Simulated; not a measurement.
## SiS2: strain energy, fitted

SiS2, I-42d, a = 5.500 Å, c = 8.608 Å. The structure is a COD entry; whether it is the stable form wasn't checked. The program: PBEsol, PAW, 420 eV, Γ-centred 4×4×4 mesh on 12 atoms, Gaussian smearing 0.02 eV; no spin polarisation. Series: shear of c along a, cell held, atoms relaxed; x is the strain in per cent (engineering shear). y is the free energy over the unstrained cell, V0 = 21.701 Å³/atom. Symmetry makes y even in x.

```tsv
x (%)	y (meV/atom)
0.0	0.00
1.5	0.49
3.0	1.96
4.5	4.43
6.0	?
9.0	17.84
```

Fit y = c2 x² + c4 x⁴ to the other rows, turn c2 into a modulus, and predict the missing energy.

Least squares on the rows shown. y = 0.21809 x² + 2.6637×10⁻⁵ x⁴. In eV per unit strain² c2 is 2.181; this is the shear stiffness (E = ½ C V0 γ²): 2 × 2.181 × 160.2 / (21.701) = 32 GPa. At x = 6.0 the fit asked for gives 7.89 meV/atom. The run gave 7.88 meV/atom, so the fit is 0.01 meV/atom too high, a small miss on the scale of the series.

Cost: 11 of the runs behind this (inputs of 12 atoms) took 9 s to 4 min of wall time each (median 1.8 min), on one thread of Arm Neoverse V2 or Intel Xeon Platinum 8488C (Sapphire Rapids). The hosts were shared, so the times are rough. The program was a development build.
